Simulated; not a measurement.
A relaxation computed with an electronic-structure code, from input to last step.

```yaml
crystal:
  lattice:
    - [-4.774218572, 2.7563963777, -5.18521437]
    - [4.774218572, 2.7563963777, -5.18521437]
    - [0.0, -5.5127927554, -5.18521437]
  atoms:
    - { symbol: Be, position: [0.0485323387, 0.0536340741, 0.3890278144] }
    - { symbol: Ga, position: [0.3847921362, 0.0559758765, 0.0606863617] }
    - { symbol: Ga, position: [0.726391995, 0.3857132118, 0.3893936407] }
    - { symbol: Ga, position: [0.3847607954, 0.7273130928, 0.3894152248] }
    - { symbol: Ga, position: [0.0550414367, 0.3857248256, 0.0607116] }
    - { symbol: Ga, position: [0.7263639931, 0.0559739876, 0.7191452908] }
    - { symbol: Ga, position: [0.3883317947, 0.3893109485, 0.7227180126] }
    - { symbol: Ga, position: [0.7225920476, 0.7235620903, 0.0569491899] }
    - { symbol: Ga, position: [0.055016856, 0.7273414266, 0.7191312698] }
    - { symbol: Ga, position: [0.1087255353, 0.782522187, 0.1159537145] }
    - { symbol: Ga, position: [0.4441883532, 0.7790295094, 0.7785934173] }
    - { symbol: Ga, position: [0.7816869369, 0.1096245832, 0.1159745604] }
    - { symbol: Ga, position: [0.4441750372, 0.4451435097, 0.1124410987] }
    - { symbol: Ga, position: [0.1087458756, 0.1097170044, 0.7723930215] }
    - { symbol: Ga, position: [0.781631504, 0.7825295007, 0.4431058091] }
    - { symbol: Ga, position: [0.4380027236, 0.109714363, 0.4431406832] }
    - { symbol: Ga, position: [0.7780303571, 0.4451447781, 0.778593813] }
    - { symbol: Ga, position: [0.1087320368, 0.4390196977, 0.4431235867] }
    - { symbol: "N", position: [0.9306731157, 0.9424672902, 0.2724738952] }
    - { symbol: "N", position: [0.2622050128, 0.9316507868, 0.9297561769] }
    - { symbol: "N", position: [0.5953949638, 0.2631126192, 0.2650676741] }
    - { symbol: "N", position: [0.2622503573, 0.5963447717, 0.2650854524] }
    - { symbol: "N", position: [0.9306989137, 0.2631815843, 0.9297513372] }
    - { symbol: "N", position: [0.5953707836, 0.9316595273, 0.5965184485] }
    - { symbol: "N", position: [0.2637968022, 0.2648124751, 0.5981739756] }
    - { symbol: "N", position: [0.5968125689, 0.5978003018, 0.9312658155] }
    - { symbol: "N", position: [0.9306911458, 0.5963144847, 0.5966077913] }
    - { symbol: "N", position: [0.3007081697, 0.9897335869, 0.3244381717] }
    - { symbol: "N", position: [0.6523132319, 0.9874372285, 0.9868316513] }
    - { symbol: "N", position: [0.9896820183, 0.3043904319, 0.3244606753] }
    - { symbol: "N", position: [0.6522941879, 0.653360543, 0.3208286913] }
    - { symbol: "N", position: [0.3191520051, 0.3200689859, 0.9864926273] }
    - { symbol: "N", position: [0.9947280832, 0.9892793141, 0.6370619013] }
    - { symbol: "N", position: [0.6521068202, 0.3200870729, 0.6534795958] }
    - { symbol: "N", position: [0.9864537913, 0.6532864589, 0.9866832974] }
    - { symbol: "N", position: [0.3191483605, 0.6530895809, 0.6535098385] }
  host:
    lattice:
      - [3.1828123813, 0.0, 0.0]
      - [-1.5914061907, 2.7563963777, 0.0]
      - [0.0, 0.0, 5.18521437]
    atoms:
      - { symbol: Ga, position: [0.6666666667, 0.3333333333, 0.4991756253] }
      - { symbol: Ga, position: [0.3333333333, 0.6666666667, 0.9991756253] }
      - { symbol: "N", position: [0.6666666667, 0.3333333333, 0.8758243747] }
      - { symbol: "N", position: [0.3333333333, 0.6666666667, 0.3758243747] }
total_charge: -1
basis:
  ecutwfc: 420
  xc_grid: 2
kpoints:
  mp_grid: { grid: [2, 2, 2], shift: [0.5, 0.5, 0.5] }
hamiltonian:
  xc: pbesol
scf:
  occupations: { method: gaussian, width: 0.01 }
output:
  forces: true
  stress: false
  eigenvalues: true
  charged_corrections:
    defect_position: [0.05583035, 0.05583035, 0.38916368]
    epsilon: [[10.1005, 0.0, 0.0], [0.0, 10.1005, 0.0], [0.0, 0.0, 11.1806]]
  write_density: true
  write_potential: true
  elf: true
  volumetric_format: npy
relax:
  adjacent_minimum: "off"
  f_tol: 0.025
  max_steps: 45
```

```bash
dft run input.yaml --threads 4 --pin off --max-ram 8192MiB --backend cpu --events-out ev --progress --plain --runs-dir out
```

All numbers below come from DFT PBEsol, scalar-relativistic, plane waves, PAW.

The cell holds a point defect: Be on a Ga site (b), charge −1.

Of 4 frames 3 are shown, positions in Å and forces in eV/Å; the SCF threshold varies from step to step.

```xyz
36
Lattice="-4.7742 2.7564 -5.1852 4.7742 2.7564 -5.1852 0.0000 -5.5128 -5.1852" Properties=species:S:1:pos:R:3:forces:R:3 pbc="T T T" step=1 free_energy_over_end_meV_per_atom=1.77
Be    0.0244   -1.8630   -2.5469   -0.1230    0.1814   -0.4591
Ga   -1.5698    0.8804   -2.6001    0.0138   -0.2239   -0.1121
Ga   -1.6265    0.9188   -7.7856   -0.0693    0.0812   -0.0898
Ga    1.6354    0.9186   -7.7855    0.1228    0.0554   -0.1163
Ga    1.5788    0.8802   -2.6003   -0.0166   -0.1529   -0.1100
Ga   -3.2006   -1.8081   -7.7855   -0.2726    0.1361   -0.1701
Ga    0.0047   -1.8407   -7.7797    0.0209    0.0054   -0.0232
Ga    0.0046    3.6722   -7.7939    0.0115   -0.0210   -0.0761
Ga    3.2098   -1.8079   -7.7855   -0.0188    0.0364   -0.1036
Ga    3.2169    1.8174   -5.2226    0.2621   -0.1228   -0.1769
Ga    1.5986   -0.9206  -10.3798    0.0565    0.0340    0.0080
Ga   -3.2086    1.8175   -5.2230    0.3085    0.1158    0.0915
Ga    0.0046    1.8315   -5.1943   -0.0239   -0.0692   -0.0110
Ga    0.0046   -3.6559   -5.1378   -0.0396    0.0700   -0.1937
Ga    0.0043    1.8687  -10.4081    0.0647   -0.0755    0.0387
Ga   -1.5673   -0.9332   -5.1378    0.0681   -0.0309    0.1269
Ga   -1.5893   -0.9207  -10.3796   -0.0469    0.0212   -0.0103
Ga    1.5769   -0.9330   -5.1379   -0.0643   -0.0285   -0.0580
N     0.0563    3.6610  -11.1255   -0.8737    0.0824   -0.0018
N     3.1961   -1.8348  -11.0114   -0.0197   -0.0570    0.0162
N    -1.5864    0.9051   -5.8260    0.0946    0.0459    0.0408
N     1.5950    0.9053   -5.8265    0.0635    0.0284    0.0527
N    -3.1869   -1.8347  -11.0115    0.0426    0.0089    0.0359
N     1.6055    0.9206  -11.0111   -0.0336   -0.0774   -0.0112
N     0.0048   -1.8406   -5.8426    0.0043    0.0075   -0.0627
N     0.0047   -1.8410  -11.0231   -0.0051    0.0095    0.0179
N    -1.5964    0.9201  -11.0114    0.0583   -0.0007    0.0028
N     3.2896    1.7684   -8.3735   -0.0988    0.1939    0.1216
N     1.6000   -0.9204  -13.6194   -0.0121    0.0545    0.0786
N    -3.2717    1.7783   -8.3924    0.0909    0.0249    0.3587
N     0.0051    1.8302   -8.4337   -0.0154   -0.0082    0.0603
N     0.0044   -3.6764   -8.4297    0.0059    0.0449    0.0227
N    -0.0260    1.9567  -13.5908    0.5384   -0.2849    0.6458
N    -1.5851   -0.9227   -8.4295   -0.0110   -0.0261    0.0116
N    -1.5906   -0.9196  -13.6186    0.0150   -0.0112    0.0285
N     1.5943   -0.9228   -8.4299   -0.0978   -0.0474    0.0265
36
Lattice="-4.7742 2.7564 -5.1852 4.7742 2.7564 -5.1852 0.0000 -5.5128 -5.1852" Properties=species:S:1:pos:R:3:forces:R:3 pbc="T T T" step=2 free_energy_over_end_meV_per_atom=0.46
Be    0.0099   -1.8505   -2.5737   -0.0283    0.0794   -0.1575
Ga   -1.5705    0.8831   -2.6010    0.0149   -0.1174   -0.0706
Ga   -1.6243    0.9184   -7.7856   -0.0430    0.0286   -0.0551
Ga    1.6352    0.9186   -7.7877    0.0492    0.0216   -0.0462
Ga    1.5796    0.8784   -2.5999   -0.0096   -0.0608   -0.0491
Ga   -3.1917   -1.8144   -7.7837   -0.2107    0.1190   -0.1196
Ga    0.0061   -1.8417   -7.7781    0.0164   -0.0027   -0.0350
Ga    0.0052    3.6709   -7.7967    0.0011    0.0011   -0.0282
Ga    3.2141   -1.8061   -7.7880   -0.0259   -0.0020   -0.0203
Ga    3.2127    1.8203   -5.2248    0.2145   -0.1251   -0.1234
Ga    1.6012   -0.9217  -10.3781    0.0048    0.0232   -0.0138
Ga   -3.2168    1.8107   -5.2312    0.2085    0.1061    0.0435
Ga    0.0060    1.8294   -5.1940   -0.0234   -0.0225   -0.0179
Ga    0.0069   -3.6539   -5.1257   -0.0044   -0.0028   -0.1852
Ga    0.0058    1.8718  -10.4116    0.0145   -0.0520   -0.0216
Ga   -1.5653   -0.9336   -5.1349    0.0057    0.0027    0.0323
Ga   -1.5896   -0.9205  -10.3807   -0.0206    0.0048   -0.0222
Ga    1.5772   -0.9355   -5.1313    0.0097    0.0050   -0.0985
N     0.0243    3.6657  -11.1419   -0.4383    0.0699    0.1524
N     3.1996   -1.8328  -11.0103   -0.0407   -0.0075    0.0353
N    -1.5846    0.9051   -5.8249    0.0235    0.0128    0.0196
N     1.5960    0.9024   -5.8261   -0.0114    0.0343    0.0393
N    -3.1878   -1.8362  -11.0090    0.0327    0.0116    0.0226
N     1.6072    0.9180  -11.0095   -0.0008   -0.0304    0.0146
N     0.0064   -1.8416   -5.8408   -0.0080    0.0034    0.0281
N     0.0059   -1.8416  -11.0236    0.0060   -0.0008    0.0105
N    -1.5943    0.9207  -11.0122    0.0051   -0.0318    0.0366
N     3.2771    1.7814   -8.3733    0.0574    0.0124    0.0320
N     1.5989   -0.9217  -13.6242    0.0012    0.0224    0.0751
N    -3.2679    1.7785   -8.3803   -0.0136    0.0179    0.1524
N     0.0051    1.8297   -8.4354   -0.0073   -0.0008    0.0412
N     0.0060   -3.6758   -8.4289   -0.0030    0.0170    0.0181
N    -0.0018    1.9471  -13.5663    0.2174   -0.1090    0.2400
N    -1.5819   -0.9235   -8.4300    0.0098   -0.0191    0.0312
N    -1.5900   -0.9196  -13.6191    0.0030    0.0010    0.0256
N     1.5937   -0.9246   -8.4282   -0.0083   -0.0081    0.0147
36
Lattice="-4.7742 2.7564 -5.1852 4.7742 2.7564 -5.1852 0.0000 -5.5128 -5.1852" Properties=species:S:1:pos:R:3:forces:R:3 pbc="T T T" step=4 free_energy_over_end_meV_per_atom=0.00
Be    0.0055   -1.8421   -2.5840    0.0033    0.0045   -0.0127
Ga   -1.5689    0.8762   -2.6034    0.0020    0.0128   -0.0019
Ga   -1.6284    0.9195   -7.7886    0.0138   -0.0078   -0.0076
Ga    1.6396    0.9197   -7.7891   -0.0118   -0.0083    0.0034
Ga    1.5799    0.8756   -2.6034    0.0036    0.0154   -0.0074
Ga   -3.2023   -1.8067   -7.7888    0.0108   -0.0081   -0.0019
Ga    0.0062   -1.8415   -7.7809   -0.0033   -0.0018   -0.0090
Ga    0.0062    3.6706   -7.7976   -0.0100    0.0079   -0.0046
Ga    3.2143   -1.8075   -7.7890   -0.0098   -0.0074   -0.0022
Ga    3.2202    1.8154   -5.2267   -0.0017   -0.0002    0.0114
Ga    1.6016   -0.9207  -10.3796   -0.0078   -0.0021   -0.0054
Ga   -3.2081    1.8152   -5.2260   -0.0071    0.0037    0.0050
Ga    0.0059    1.8288   -5.1953    0.0036    0.0067    0.0005
Ga    0.0061   -3.6558   -5.1367   -0.0005   -0.0071    0.0049
Ga    0.0064    1.8697  -10.4116   -0.0021   -0.0020    0.0063
Ga   -1.5653   -0.9341   -5.1362   -0.0015   -0.0030   -0.0027
Ga   -1.5893   -0.9207  -10.3805    0.0058   -0.0017   -0.0017
Ga    1.5779   -0.9349   -5.1365    0.0031    0.0079   -0.0022
N     0.0059    3.6710  -11.1289    0.0040    0.0002    0.0009
N     3.1965   -1.8352  -11.0091    0.0048   -0.0064   -0.0050
N    -1.5841    0.9052   -5.8244   -0.0035   -0.0050    0.0033
N     1.5959    0.9048   -5.8243    0.0043   -0.0013   -0.0016
N    -3.1847   -1.8358  -11.0094   -0.0025    0.0003    0.0002
N     1.6070    0.9178  -11.0095   -0.0016    0.0128    0.0029
N     0.0062   -1.8415   -5.8410   -0.0026    0.0015    0.0047
N     0.0062   -1.8417  -11.0227   -0.0003   -0.0020    0.0076
N    -1.5940    0.9182  -11.0098   -0.0044    0.0032    0.0040
N     3.2840    1.7789   -8.3739    0.0002   -0.0008   -0.0073
N     1.6010   -0.9195  -13.6168    0.0084   -0.0081    0.0030
N    -3.2724    1.7787   -8.3742   -0.0034   -0.0052   -0.0045
N     0.0054    1.8283   -8.4319    0.0058   -0.0001    0.0054
N     0.0056   -3.6760   -8.4283    0.0010   -0.0075    0.0071
N     0.0058    1.9441  -13.5593    0.0017    0.0016   -0.0074
N    -1.5827   -0.9244   -8.4282   -0.0080    0.0061    0.0059
N    -1.5898   -0.9204  -13.6173    0.0004   -0.0039    0.0083
N     1.5949   -0.9244   -8.4276    0.0056    0.0050    0.0001
```

The run took 67 s on 4 threads of Intel(R) Xeon(R) Processor @ 2.70GHz (shared host), peak memory 1.7 GiB.